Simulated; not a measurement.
InPd: the effect of functional

Crystal: InPd.

```
In Pd
1.0
     3.33606    0.00000    0.00000
     0.00000    3.33606    0.00000
     0.00000    0.00000    3.33606
In Pd
1 1
Cartesian
  0.0000 0.0000 0.0000
  1.6680 1.6680 1.6680
```

The cell comes from a database or a generator and needn't be the stable form of this composition.

The cell isn't the ideal one: volume scaled by 1.06.

Alike in all runs:

| Item | Value |
| --- | --- |
| Program | unnamed code |
| Task | single point |
| Potentials or basis | all-electron LAPW, scalar-relativistic |
| Cutoff | 239 eV (chosen from the basis error) |
| Basis error allowed | 0.001 eV/atom |
| k mesh | 8 × 8 × 8 |
| Occupations | fermi-dirac, width 0.05 eV |
| Spin | no spin polarisation |

```csv
functional,pressure (GPa)
LDA,-12.3
PBEsol,?
r2SCAN,-7.0
```

Question: What does the run with functional PBEsol give?

Answer: Pressure -9.0 GPa.

Wall-clock times with 2 atoms in the input: LDA single point, 17 s; PBEsol single point, 18 s; r2SCAN single point, 24 s. They ran on one thread of Arm Neoverse N1. This isn't a like-for-like benchmark. The hosts were shared, so the times are rough. The program was a development build.
